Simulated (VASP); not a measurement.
# Rh (Fm-3m) in VASP: further runs, part 2 of 2

VASP 6.6.1. Earlier steps stand in the parts before.

## 5. Density of states, optPBE-vdW (cell strained at random at fixed volume)

The input, POSCAR:

```
Rh
2.7251
    0.000832263036      0.701502697149      0.712665957213
    0.702899343143      0.002566144362      0.710932075887
    0.687764485707      0.684633958387      0.017701001798
Rh
1
Direct
   -0.0348270000     -0.0100080000      0.0329320000
```

The input, INCAR.step1:

```
SYSTEM = Rh
PREC     = Accurate       ! precision mode
ENCUT    = 520            ! plane-wave cutoff, eV
EDIFF    = 1E-7           ! SCF threshold, eV
ISMEAR   = -1             ! smearing method
SIGMA    = 0.05           ! smearing width, eV
LREAL    = .False.        ! projectors in reciprocal space
LASPH    = .False.        ! aspherical terms in the spheres
NELM     = 100            ! most SCF steps
ALGO     = Fast           ! electronic algorithm
ISIF     = 2              ! what is computed and relaxed
LWAVE    = .False.        ! write WAVECAR
LCHARG   = .True.         ! write CHGCAR
LMAXMIX  = 4              ! l up to which the mixer works
GGA      = OR             ! functional
LUSE_VDW = .True.       
AGGAC    = 0.0          
NBANDS   = 20             ! bands
```

The input, KPOINTS.step1:

```
Automatic mesh
0
Gamma
  12 12 12
  0 0 0
```

The input, INCAR.step2:

```
SYSTEM = Rh
PREC     = Accurate       ! precision mode
ENCUT    = 520            ! plane-wave cutoff, eV
EDIFF    = 1E-7           ! SCF threshold, eV
ISMEAR   = -5             ! smearing method
SIGMA    = 0.05           ! smearing width, eV
LREAL    = .False.        ! projectors in reciprocal space
LASPH    = .False.        ! aspherical terms in the spheres
NELM     = 100            ! most SCF steps
ALGO     = Fast           ! electronic algorithm
ISIF     = 2              ! what is computed and relaxed
LWAVE    = .False.        ! write WAVECAR
LCHARG   = .False.        ! write CHGCAR
LMAXMIX  = 4              ! l up to which the mixer works
GGA      = OR             ! functional
LUSE_VDW = .True.       
AGGAC    = 0.0          
LORBIT   = 11             ! projections on sites
NBANDS   = 20             ! bands
NEDOS    = 2001           ! points of the DOS
ICHARG   = 11             ! starting density
```

The input, KPOINTS.step2:

```
Automatic mesh
0
Gamma
  18 18 18
  0 0 0
```

Potentials or basis: VASP PAW PBE potentials, release 64 (Rh_pv).

Launch:

```sh
$ cat potpaw_PBE.64/Rh_pv/POTCAR > POTCAR
$ cp INCAR.step1 INCAR
$ cp KPOINTS.step1 KPOINTS
$ mpirun -np 1 vasp_std > vasp.out
$ cp INCAR.step2 INCAR
$ cp KPOINTS.step2 KPOINTS
$ mpirun -np 1 vasp_std > vasp.out
```

OUTCAR:

```text
SYSTEM = Rh
   PREC = Accurate
   ENCUT = 520
   EDIFF = 1E-7
   ISMEAR = -5
   LREAL = .False.
   LASPH = .False.
   NELM = 100
   ISIF = 2
   GGA = OR
   LORBIT = 11
   ICHARG = 11

 ion  position               nearest neighbor table
   1  0.965  0.990  0.033-

  LATTYP: Found a triclinic cell.
 ALAT       =     2.6449716861
 B/A-ratio  =     1.4321062438
 C/A-ratio  =     1.0302943219
 COS(alpha) =     0.0018004506
 COS(beta)  =     0.5084091605
 COS(gamma) =     0.7014671842

  Lattice vectors:

 A1 = (  -1.8742270000,  -1.8656960000,  -0.0482370000)
 A2 = (  -3.7874300000,   0.0389760000,  -0.0435120000)
 A3 = (  -0.0022680000,  -1.9116650000,  -1.9420860000)

Analysis of symmetry for initial positions (statically):
=====================================================================
 Subroutine PRICEL returns:
 Original cell was already a primitive cell.

 Routine SETGRP: Setting up the symmetry group for a
[... 750 lines left out ...]

 POSITION                                       TOTAL-FORCE (eV/Angst)
 -----------------------------------------------------------------------------------
      1.96021      1.91345      3.79401        -0.000000      0.000000     -0.000000
 -----------------------------------------------------------------------------------
    total drift:                               -0.000003     -0.000002     -0.000003

--------------------------------------------------------------------------------------------------------

  FREE ENERGIE OF THE ION-ELECTRON SYSTEM (eV)
  ---------------------------------------------------
  free  energy   TOTEN  =        -3.5316611853 eV

  energy  without entropy=       -3.5316611853  energy(sigma->0) =       -3.53166119

--------------------------------------------------------------------------------------------------------

Total vdW correction in eV:      2.1079711

--------------------------------------------------------------------------------------------------------

 -----------------------------------------------------------------------------
|                                                                             |
|           W    W    AA    RRRRR   N    N  II  N    N   GGGG   !!!           |
|           W    W   A  A   R    R  NN   N  II  NN   N  G    G  !!!           |
|           W    W  A    A  R    R  N N  N  II  N N  N  G       !!!           |
|           W WW W  AAAAAA  RRRRR   N  N N  II  N  N N  G  GGG   !            |
|           WW  WW  A    A  R   R   N   NN  II  N   NN  G    G                |
|           W    W  A    A  R    R  N    N  II  N    N   GGGG   !!!           |
|                                                                             |
|     Tetrahedron method does not include variations of the Fermi             |
|     occupations, so forces and stress will be inaccurate. We suggest        |
|     using a different smearing scheme ISMEAR = 1 or 2 for metals in         |
|     relaxations.                                                            |
|                                                                             |
 -----------------------------------------------------------------------------

 total charge

# of ion       s       p       d       tot
------------------------------------------
    1        0.412   6.300   7.109  13.821

 BZINTS: Fermi energy:   11.951281;   15.000000 electrons
         Band energy:-0.129040E+03;  BLOECHL correction:   -0.028649

=======================================================================
```

OSZICAR.step1:

```text
N       E                     dE             d eps       ncg     rms          rms(c)
DAV:   1     0.142215629511E+03    0.14222E+03   -0.74612E+03 35164   0.818E+02
DAV:   2    -0.854630306532E+00   -0.14307E+03   -0.13467E+03 36972   0.282E+02
DAV:   3    -0.395955136993E+01   -0.31049E+01   -0.30874E+01 40200   0.432E+01
DAV:   4    -0.396794255926E+01   -0.83912E-02   -0.83909E-02 37572   0.230E+00
DAV:   5    -0.396797982310E+01   -0.37264E-04   -0.37264E-04 39444   0.136E-01    0.988E+00
RMM:   6    -0.355801891493E+01    0.40996E+00   -0.32004E-01 40068   0.424E+00    0.370E+00
RMM:   7    -0.354198373047E+01    0.16035E-01   -0.16066E-02 38633   0.104E+00    0.172E+00
RMM:   8    -0.353873566365E+01    0.32481E-02   -0.26590E-03 42823   0.434E-01    0.174E-01
RMM:   9    -0.353864345127E+01    0.92212E-04   -0.16424E-04 43452   0.114E-01    0.196E-02
RMM:  10    -0.353865488063E+01   -0.11429E-04   -0.26915E-05 45612   0.511E-02    0.881E-03
RMM:  11    -0.353865370522E+01    0.11754E-05   -0.41799E-06 44536   0.195E-02    0.126E-03
RMM:  12    -0.353865397272E+01   -0.26750E-06   -0.83018E-07 44524   0.881E-03    0.105E-03
RMM:  13    -0.353865388438E+01    0.88337E-07   -0.18864E-07 35656   0.396E-03
   1 F= -.35386539E+01 E0= -.35340729E+01  d E =-.916192E-02
```

Results:

```
Valence electrons inside the program's atomic spheres : Rh 13.82
```

States per cell in windows of 1 eV (zero at the Fermi level; states under -8 eV left out):
```csv
from (eV),total,Rh1_d,Rh1_p,Rh1_s
-8.0,0.04,0.00,0.00,0.02
-7.0,0.17,0.05,0.01,0.06
-6.0,1.62,1.09,0.04,0.19
-5.0,1.35,1.04,0.06,0.04
-4.0,1.40,1.14,0.06,0.03
-3.0,1.72,1.42,0.08,0.03
-2.0,1.45,1.24,0.06,0.02
-1.0,1.26,1.14,0.03,0.01
0.0,1.50,1.41,0.02,0.01
1.0,0.23,0.15,0.03,0.02
2.0,0.24,0.12,0.05,0.02
3.0,0.24,0.11,0.06,0.02
4.0,0.23,0.09,0.07,0.02
5.0,0.22,0.08,0.07,0.02
6.0,0.18,0.06,0.06,0.01
7.0,0.13,0.04,0.05,0.01
```

Caveat: the PAW data sets were made with another functional, which shifts forces and pressure a little; tetrahedron occupations give inexact forces and stress in metals.

## 6. Against experiment

Step 2. Measured bulk modulus of Rh: 264 GPa (quoted in “Thermal equation of state of rhodium characterized by XRD in a resistively heated diamond anvil cell”, 2024, pmc:11535440). This calculation gives 255 GPa (-3.4 %). The fit is for a static lattice scaled at fixed shape and fixed fractional positions.

Step 3. Measured bulk modulus of Rh: 264 GPa (quoted in “Thermal equation of state of rhodium characterized by XRD in a resistively heated diamond anvil cell”, 2024, pmc:11535440). This calculation gives 255 GPa (-3.4 %). The fit is for a static lattice scaled at fixed shape and fixed fractional positions.
